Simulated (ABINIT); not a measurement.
Runs of ABINIT 10.8.3 (patched build) on InRh. Symmetry: Pm-3m, No. 221, cubic system. The conventional cell has a = 3.196 Å, b = 3.196 Å, c = 3.196 Å, α = 90.00°, β = 90.00°, γ = 90.00°. In (site symmetry m-3m) has 8 Rh at 2.77 Å as nearest neighbours. Rh (site symmetry m-3m) has 8 In at 2.77 Å as nearest neighbours. 

```tsv
potentials or basis	cutoff (eV)	fine-grid cutoff	V0 of scaled cells (Å³/atom)	B0 (GPa)
JTH PAW PBE v2.0	599	1197.3 eV	16.95	157
unnamed-code NC PBE	1252	-	16.97	151
SPMS NC PBE v1.0	707	-	(a)	151
SG15 NC PBE v1.2	952	-	16.98	150
PseudoDojo NC SR PBE v0.5 standard	1197	-	(b)	151
```

Alike in all rows: task equation of state; level PBE; no spin polarisation; cell as given; k mesh 8 × 8 × 8; smearing fermi-dirac 0.05 eV.

Problem. Fill in the values left out.

Solution. (a) 17.02; (b) 16.99.

Caveats: pressures at fixed basis lie under the slope of the energies.

Timing: 5 timed runs behind this (PBE equation of state; inputs of 2 atoms) took 2.1 to 7.1 min of wall time each (median 3.3 min), on one thread of Intel Xeon Platinum 8488C (Sapphire Rapids). The hosts were shared with other jobs, which can slow a run.
